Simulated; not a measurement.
# SiO2 (Ima2): a series of runs, part 2 of 2

### Step 3. Single point, PBE

input.yaml reads:

```yaml
crystal:
  lattice:
    - [-5.1085, 3.97895, 2.47825]
    - [5.1085, -3.97895, 2.47825]
    - [5.1085, 3.97895, -2.47825]
  atoms:
    - { symbol: Si, position: [0.1434, 0.89817, 0.04157] }
    - { symbol: Si, position: [0.8566, 0.10183, 0.95843] }
    - { symbol: Si, position: [0.1434, 0.60183, 0.74523] }
    - { symbol: Si, position: [0.8566, 0.39817, 0.25477] }
    - { symbol: O, position: [0.90569, 0.90569, 0.0] }
    - { symbol: O, position: [0.90569, 0.40569, 0.5] }
    - { symbol: O, position: [0.0339, 0.70843, 0.82547] }
    - { symbol: O, position: [0.88296, 0.20843, 0.17453] }
    - { symbol: O, position: [0.12464, 0.7359, 0.23008] }
    - { symbol: O, position: [0.50582, 0.89456, 0.76992] }
    - { symbol: O, position: [0.12464, 0.39456, 0.88874] }
    - { symbol: O, position: [0.50582, 0.2359, 0.11126] }
hamiltonian:
  xc: pbe
  pseudopotentials: { kind: paw }
kpoints:
  mp_grid: { grid: [6, 6, 6] }
scf:
  occupations: { method: fermi_dirac, width: 0.05 }
basis:
  ecutwfc: "250 eV"
output:
  forces: true
  stress: true
  eigenvalues: true
```

Potentials or basis: built-in PAW.

Command:

```bash
> dft run input.yaml --threads 4 --pin off --max-ram 11264MiB --backend cpu --events-out ev --progress --plain --runs-dir out
```

Log:

```text
Warning: basis.ecutwfc = 250 eV is below the records' recommended 420 eV, and the density's cutoff is lower with it unless basis.ecutrho_ratio is high enough to keep the records' density cutoff: compare with a run at a higher cutoff
Warning: RAYON_NUM_THREADS=4 ignored (pool sized by the plan → 4); use --threads N
Engine: dft, aarch64-unknown-linux-gnu
Pseudopotentials: kind: paw
Pseudopotential: Si, paw, valence charge 4, recommended cutoff 420 eV (normal), Si.paw
Pseudopotential: O, paw, valence charge 6, recommended cutoff 420 eV (normal), O.paw
Functional definition: PBE
  parameter kappa = 0.804
  parameter beta = 0.06672455060314922
  exchange = pbe_x(kappa = kappa, mu = beta*pi^2/3)
  correlation = pbe_c(beta = beta)
Crystal: 12 atoms, lattice volume = 201.496 Å³
[... 50 lines left out ...]
  atom   5  O      0.00000000    -0.00000000    -0.05465247
  atom   6  O      0.00000000    -0.00000000    -0.05465247
  atom   7  O      0.00000000    -0.64288374    -0.26561543
  atom   8  O      0.00000000     0.64288374    -0.26561543
  atom   9  O      0.27880029     0.34286591     0.12620314
  atom  10  O     -0.27880029    -0.34286591     0.12620314
  atom  11  O     -0.27880029     0.34286591     0.12620314
  atom  12  O      0.27880029    -0.34286591     0.12620314
  max |Σ_I F_I| component: 3.32e-5 eV/Å
--- Stress (GPa, compression-positive) ---
        4.974732       0.000000       0.000000
        0.000000       5.582851       0.000000
        0.000000       0.000000       4.542666
  P = ⅓ Tr σ = 5.0334 GPa (50.334 kbar)
--- Band table (eV; the first three rows and the last of 46) ---
  k-point 0: bands = ["-19.7223", "-18.7685", "-18.3054", "-18.2535", "-17.7484", "-17.6838", "-17.6729", "-17.6347", "-8.1596", "-7.9546", "-7.4992", "-5.5699", "-5.5170", "-5.2272", "-5.2233", "-4.7010", "-3.5253", "-2.8452", "-2.5572", "-2.3271", "-2.0363", "-1.9085", "-1.8347", "-1.7111", "-1.5233", "-1.3628", "-1.2852", "-1.1240", "-0.9109", "-0.6792", "-0.4940", "-0.3065", "5.5423", "9.0350", "9.1787", "9.3051", "9.3825", "9.6486", "9.6662", "9.8995", "10.0524"]
  k-point 1: bands = ["-19.6934", "-18.8585", "-18.3703", "-18.1371", "-17.7381", "-17.6919", "-17.6677", "-17.6365", "-8.3673", "-7.9587", "-7.2544", "-5.6110", "-5.4982", "-5.2595", "-5.2066", "-4.7616", "-3.5197", "-2.8771", "-2.5624", "-2.3344", "-2.0808", "-1.9841", "-1.9079", "-1.7361", "-1.5472", "-1.3648", "-1.3492", "-1.0510", "-0.9385", "-0.7019", "-0.4928", "-0.2907", "5.7180", "8.5763", "9.1418", "9.2872", "9.3338", "9.6133", "9.8010", "10.1061", "10.2674"]
  k-point 2: bands = ["-19.6169", "-19.0296", "-18.3976", "-18.0275", "-17.7087", "-17.6991", "-17.6627", "-17.6414", "-8.6167", "-7.9562", "-6.8879", "-5.7115", "-5.4299", "-5.2626", "-5.1323", "-4.8848", "-3.4825", "-2.9263", "-2.5633", "-2.3278", "-2.2581", "-2.0587", "-1.8828", "-1.7605", "-1.5828", "-1.4254", "-1.3395", "-0.9924", "-0.8994", "-0.7072", "-0.4234", "-0.2521", "6.1920", "7.8083", "9.0610", "9.2437", "9.4010", "9.7455", "9.8257", "10.1594", "10.4119"]
  k-point 45: bands = ["-19.3362", "-19.2683", "-18.7661", "-17.7206", "-17.6961", "-17.6698", "-17.6579", "-17.6425", "-9.2158", "-7.3107", "-6.3587", "-6.1620", "-5.6386", "-5.3063", "-5.1253", "-4.7100", "-3.4115", "-3.1472", "-2.5875", "-2.4467", "-2.2269", "-2.1817", "-2.0150", "-1.8251", "-1.5387", "-1.4860", "-1.2403", "-1.1491", "-1.0399", "-0.6456", "-0.1703", "-0.1508", "7.4488", "7.5796", "8.2159", "8.4688", "9.2518", "9.5095", "10.1622", "10.6283", "10.6632"]
```

It took 5.5 s on 4 threads of Arm Neoverse V1, shared host; peak memory 0.43 GiB.

What came out:

| Item | Value |
| --- | --- |
| Free energy | -7081.0604 eV |
| Pressure | 5.0 GPa |
| Largest force | 0.696 eV/Å |
| Band gap on the k mesh | 5.60 eV, indirect (least direct gap 5.85 eV) |

Forces in eV/Å, atoms in the order of the input:
```
Si   0.157 -0.108  0.034
Si  -0.157  0.108  0.034
Si  -0.157 -0.108  0.034
Si   0.157  0.108  0.034
O    0.000  0.000 -0.055
O    0.000  0.000 -0.055
O    0.000 -0.643 -0.266
O    0.000  0.643 -0.266
O    0.279  0.343  0.126
O   -0.279 -0.343  0.126
O   -0.279  0.343  0.126
O    0.279 -0.343  0.126
```

Stress tensor (GPa, compression positive):
```
4.97 0.00 0.00
0.00 5.58 0.00
0.00 0.00 4.54
```

Levels at points of the mesh, in eV from the valence-band top:
| k point | band 28 | band 29 | band 30 | band 31 | band 32 | band 33 | band 34 | band 35 | band 36 | band 37 |
| --- | --- | --- | --- | --- | --- | --- | --- | --- | --- | --- |
| (0.00, 0.00, 0.00) | -1.07 | -0.85 | -0.62 | -0.44 | -0.25 | 5.60 | 9.09 | 9.24 | 9.36 | 9.44 |
| (0.00, 0.00, -0.50) | -0.97 | -0.76 | -0.70 | -0.32 | -0.17 | 6.72 | 7.29 | 9.07 | 9.31 | 9.51 |
| (0.00, -0.50, 0.00) | -1.12 | -0.91 | -0.91 | -0.17 | -0.17 | 8.02 | 8.02 | 9.08 | 9.08 | 9.47 |
| (0.00, -0.50, -0.50) | -0.96 | -0.94 | -0.75 | -0.44 | 0.00 | 7.87 | 8.66 | 8.85 | 8.94 | 9.06 |
| (-0.50, -0.50, -0.50) | -1.09 | -0.98 | -0.59 | -0.11 | -0.09 | 7.51 | 7.64 | 8.27 | 8.53 | 9.31 |

Caveat: the pressure holds a Pulay correction of +54.3 GPa for the finite cutoff; the cutoff lies under the one recommended for these potentials.

### Step 4. Single point, PBE

Edit input.yaml of step 3 so:

```diff
@@ -22,7 +22,5 @@
 kpoints:
-  mp_grid: { grid: [6, 6, 6] }
+  mp_grid: { grid: [3, 3, 3] }
 scf:
   occupations: { method: fermi_dirac, width: 0.05 }
-basis:
-  ecutwfc: "250 eV"
 output:
```

Command:

```bash
> dft run input.yaml --threads 4 --pin off --max-ram 11264MiB --backend cpu --events-out ev --progress --plain --runs-dir out
```

It took 2.5 s on 4 threads of Arm Neoverse V1, shared host; peak memory 0.48 GiB.

Results (log left out):

```
Free energy            : -7096.1515 eV
Pressure               : 3.0 GPa
Largest force          : 0.410 eV/Å
Band gap on the k mesh : 5.79 eV, indirect (least direct gap 6.01 eV)
```

Forces on the atoms (eV/Å):
```
Si   0.172 -0.112  0.030
Si  -0.172  0.112  0.030
Si  -0.172 -0.112  0.030
Si   0.172  0.112  0.030
O    0.000  0.000  0.115
O    0.000  0.000  0.115
O    0.000 -0.378 -0.157
O    0.000  0.378 -0.157
O    0.153  0.116 -0.009
O   -0.153 -0.116 -0.009
O   -0.153  0.116 -0.009
O    0.153 -0.116 -0.009
```

Stress tensor (GPa, compression positive):
```
2.98 0.00 0.00
0.00 3.41 0.00
0.00 0.00 2.57
```

Levels at points of the mesh, in eV from the valence-band top:
```
           k point  band 30  band 31  band 32  band 33  band 34  band 35
(0.00, 0.00, 0.00)    -0.64    -0.38    -0.22     5.79     9.18     9.35
```

Caveat: the k mesh is coarse (spacing up to 0.50 Å⁻¹), so the values aren't converged; odd divisions of the mesh miss points on the zone boundary, where band edges often lie, so the gap on the mesh can be too wide; the pressure holds a Pulay correction of +0.5 GPa for the finite cutoff.

### Step 5. Summary

| task | level | cell | k mesh | cutoff (eV) | mesh quality | gap on the mesh (eV) | pressure (GPa) | largest force (eV/Å) |
| --- | --- | --- | --- | --- | --- | --- | --- | --- |
| relaxation of cell and atoms | PBEsol+D3(BJ) | relaxed | 6 × 6 × 6 | 420 | not flagged | 5.76 | 0.0 | 0.01 |
| single point | PBE | as given | 6 × 6 × 6 | 250 | not flagged | 5.60 | 5.0 | 0.70 |
| single point | PBE | as given | 3 × 3 × 3 | 420 | coarse | 5.79 | 3.0 | 0.41 |

Alike in all rows: potentials or basis built-in PAW; no spin polarisation; smearing fermi-dirac 0.05 eV.

Caveats: some runs use coarse meshes; the plane-wave basis is chosen anew once the cell has moved, so the energies of steps on either side of that aren't comparable (some runs); the PAW data sets come from PBE, with cores solved anew for the run's functional, which leaves a small shift of forces and pressure (some runs); the pressure holds a Pulay correction of +54.3 GPa for the finite cutoff (some runs); the cutoff lies under the one recommended for these potentials (some runs); odd divisions of the mesh miss points on the zone boundary, where band edges often lie, so the gap on the mesh can be too wide (some runs).

Absolute energies hang on the potentials; compare differences alone.
